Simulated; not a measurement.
NiI2, 3 atoms in the cell. Symmetry: R-3m, No. 166, trigonal system. The conventional cell has a = 3.892 Å, b = 3.892 Å, c = 19.634 Å, α = 90.00°, β = 90.00°, γ = 120.00°. Around I (site symmetry 3m) lie 3 Ni at 2.78 Å. Ni (site symmetry -3m) is surrounded by 6 I at 2.78 Å. 

```yaml
Program: an electronic-structure code
Task: single point
Functional: PBE
Potentials_or_basis: built-in PAW
Cutoff: "420 eV (not typed: the program's choice for these potentials)"
k_mesh: 8 × 8 × 8
Occupations: gaussian, width 0.012 eV
Spin: collinear spin, ferromagnetic start
Starting_moments: "[0.0, 0.0, 1.0] μB"
```

Potentials or basis: built-in PAW.

Launch:

```bash
$ dft run input.yaml --threads 2 --pin off --max-ram 5632MiB --backend cpu --events-out ev --progress --plain --runs-dir out
```

Hardware: 2 threads of Intel(R) Xeon(R) Processor @ 2.50GHz (Skylake/Cascade Lake), with other jobs on the host.

Q: How long does it take, and how much memory?

A: Wall time 35 s on 2 threads of Intel(R) Xeon(R) Processor @ 2.50GHz (Skylake/Cascade Lake), with other jobs on the host, peak memory 0.59 GiB. Counts: scf iterations 15, plane waves 1713, k points 65, bands 32.
